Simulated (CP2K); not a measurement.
The system is BaFeO3.

```
CELL_PARAMETERS angstrom
4.02000 0.00000 0.00000
0.00000 4.02000 0.00000
0.00000 0.00000 4.02000
ATOMIC_POSITIONS crystal
Ba 0.00000 0.00000 0.00000
Fe 0.50000 0.50000 0.50000
O 0.50000 0.00000 0.50000
O 0.00000 0.50000 0.50000
O 0.50000 0.50000 0.00000
```

Base run:

| Quantity | Value |
| --- | --- |
| Program | CP2K 2026.2 |
| Functional | LDA |
| Potentials or basis | POTENTIAL_UZH Ba GTH-PBE-q10, Fe GTH-PBE-q16, O GTH-PBE-q6; DZVP-MOLOPT-PBE-GTH basis |
| Density cutoff | 11565 eV |
| k mesh | 7 × 7 × 7 |
| Occupations | fermi-dirac, width 0.05 eV |
| Spin | collinear spin, ferromagnetic start |
| Starting moments | [0.0, 3.0, 0.0, 0.0, 0.0] μB |

Its results: pressure -12.9 GPa; site moments Ba +0.02; Fe +3.22; O +0.21 μB.

**Question.** The run is repeated on the same cell with these changes: functional from LDA to PBEsol. What comes out?

**Answer.** Pressure -8.8 GPa; site moments Ba +0.02; Fe +3.30; O +0.19 μB.

PBEsol binds less tightly than LDA, so the same cell stands under more pressure.

Caveats: the potentials were made for another functional, which shifts forces and pressure; the basis of atomic orbitals isn't converged, which shifts pressures, moduli and gaps; a cell with one magnetic atom can't hold antiferromagnetic order, which such compounds often take.

Wall-clock times with 5 atoms in the input: PBEsol band structure, 43 s; LDA band structure, 49 s. They ran on 4 MPI ranks of Intel Xeon 6975P-C (Granite Rapids). Launch command: `OMP_NUM_THREADS=1 mpirun -n 4 cp2k.psmp -i bafeo3_bands.inp -o bafeo3_bands.out`. Each time covers all that its run computed. The hosts were shared, so the times are rough.
